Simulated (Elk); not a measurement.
Write the native input for Elk 11.2.3 (patched build) that does the following.

```yaml
Task: optical spectrum by the Bethe-Salpeter equation
Functional: TB-mBJ
Potentials_or_basis: APW+lo with conduction local orbitals
rgkmax: 8
k_mesh: 4 × 4 × 4
Occupations: fermi-dirac, width 0.136 eV
Spin: no spin polarisation
Local_orbitals_added_to_the_species_files: "[\"P d\"]"
tasks: "[0, 120, 121, 180, 185, 186, 187]"
Muffin-tin_radii: P 1.94, B 1.59 bohr
gmaxvr: 14
lmaxapw: 9
lmaxo: 6
nrmtscf: 1.5
lorbcnd: yes
nempty: 10
epsengy: 1e-05
maxscl: 80
nvbse: 3
ncbse: 2
gmaxrf: 3
ngridq: 4 × 4 × 4
mixtype: 1
beta0: 0.15
metagga: yes
wplot: 200,100,0,0,1
optcomp: "[[1, 1]]"
```

Crystal: BP.

```
P B
1.0
     0.00000    2.26900    2.26900
     2.26900    0.00000    2.26900
     2.26900    2.26900    0.00000
P B
1 1
Cartesian
  3.4035 3.4035 3.4035
  0.0000 0.0000 0.0000
```

One way to write it, as run:

elk.in

```
tasks
  0
  120
  121
  180
  185
  186
  187

xctype
  100 208 12

rgkmax
  8.0

gmaxvr
  14.0

lmaxapw
  9

lmaxo
  6

nrmtscf
  1.5

lorbcnd
  .true.

nempty
  10

epsengy
  1e-05

maxscl
  80

stype
  3

swidth
  0.004997908

nvbse
  3

ncbse
  2

gmaxrf
  3

ngridq
  4 4 4

mixtype
  1

beta0
  0.15

metagga
  .true.

wplot
  200 100 0
  0.0 1.0

optcomp
  1 1

sppath
  './'

avec
  0.00000000000 4.28778857678 4.28778857678
  4.28778857678 0.00000000000 4.28778857678
  4.28778857678 4.28778857678 0.00000000000

atoms
  2
  'P.in'
  1
  0.7500000000 0.7500000000 0.7500000000   0.000 0.000 0.000
  'B.in'
  1
  0.0000000000 0.0000000000 0.0000000000   0.000 0.000 0.000

ngridk
  4 4 4
```

P.in

```
 'P'                                        : spsymb
 'phosphorus'                               : spname
  -15.0000                                  : spzn
   56461.71230                              : spmass
  0.516398E-06    1.9400    39.7177    400    : rminsp, rmt, rmaxsp, nrmt
   7                                        : nstsp
   1   0   1   2.00000  T                   : nsp, lsp, ksp, occsp, spcore
   2   0   1   2.00000  T
   2   1   1   2.00000  T
   2   1   2   4.00000  T
   3   0   1   2.00000  F
   3   1   1   1.00000  F
   3   1   2   2.00000  F
   1                                        : apword
    0.1500   0  F                           : apwe0, apwdm, apwve
   0                                        : nlx
  4    : nlorb
   0   2                                    : lorbl, lorbord
    0.1500   0  F                           : lorbe0, lorbdm, lorbve
    0.1500   1  F
   1   2                                    : lorbl, lorbord
    0.1500   0  F                           : lorbe0, lorbdm, lorbve
    0.1500   1  F
   0   2                                    : lorbl, lorbord
    0.1500   0  F                           : lorbe0, lorbdm, lorbve
   -0.5151   0  T
   2   2
    0.3000   0  F
    0.3000   1  F
```

B.in

```
 'B'                                        : spsymb
 'boron'                                    : spname
  -5.00000                                  : spzn
   19707.24742                              : spmass
  0.894427E-06    1.5900    45.4840    300    : rminsp, rmt, rmaxsp, nrmt
   3                                        : nstsp
   1   0   1   2.00000  T                   : nsp, lsp, ksp, occsp, spcore
   2   0   1   2.00000  F
   2   1   1   1.00000  F
   1                                        : apword
    0.1500   0  F                           : apwe0, apwdm, apwve
   0                                        : nlx
   2                                        : nlorb
   0   2                                    : lorbl, lorbord
    0.1500   0  F                           : lorbe0, lorbdm, lorbve
    0.1500   1  F
   1   2                                    : lorbl, lorbord
    0.1500   0  F                           : lorbe0, lorbdm, lorbve
    0.1500   1  F
```

Potentials or basis: APW+lo with conduction local orbitals.

The run is started by

```console
$ OMP_NUM_THREADS=2 elk
```

Results of the run:

```yaml
Band_gap_on_the_k_mesh_mean-field_level: 2.03 eV, indirect (least direct gap 4.21 eV)
```

Caveat: the k mesh is coarse (spacing up to 0.60 Å⁻¹), so the values aren't converged; the basis isn't converged for spectra; this is a model potential without an energy functional, so only levels have meaning; spectra need much finer meshes, so this one isn't converged; some core charge leaks from the spheres.

Run time: 3 min on 2 threads of Arm Neoverse V1, on a shared host, peak memory 0.08 GiB.
